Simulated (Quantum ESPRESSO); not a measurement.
Crystal: LaN.

```
CELL_PARAMETERS angstrom
4.45848 0.00000 0.00000
0.00000 4.45848 0.00000
0.00000 0.00000 3.75611
ATOMIC_POSITIONS crystal
La 0.00000 0.50000 0.73851
La 0.50000 0.00000 0.26149
N 0.00000 0.00000 0.00000
N 0.50000 0.50000 0.00000
```

The cell comes from a database or a generator and needn't be the stable form of this composition.

Base run:

* Program: Quantum ESPRESSO 7.5
* Functional: WC
* Potentials or basis: GBRV 1.5 PBE
* Cutoff: 612 eV
* Density cutoff: 4898 eV
* k mesh: 6 × 6 × 6, shifted
* Occupations: fermi-dirac, width 0.05 eV
* Spin: no spin polarisation

Its results: pressure -3.2 GPa; largest force 0.082 eV/Å; electronic dielectric tensor (diagonal) 10.72, 10.72, 7.54.

Problem. After a change of settings the same cell gave: pressure 5.5 GPa; largest force 0.157 eV/Å; electronic dielectric tensor (diagonal) 10.16, 10.16, 7.23. Which change was it?
A. functional from WC to BLYP
B. functional from WC to PBEsol; potentials or basis from GBRV 1.5 PBE to GBRV 1.5 PBEsol
C. functional from WC to LDA; potentials or basis from GBRV 1.5 PBE to GBRV 1.5 LDA
D. functional from WC to AM05

Solution. A.

BLYP binds less tightly than WC, so the same cell stands under more pressure.

Caveats: the potentials were made for another functional, which shifts forces and pressure; the cell is more than 3 GPa from zero pressure, which shifts response properties.

Timing: 5 timed runs behind this (inputs of 4 atoms) needed 14 to 18 min of wall time each (median 16 min), on one thread of Intel Xeon at 2.5 GHz (Skylake/Cascade Lake). The hosts were shared with other jobs.
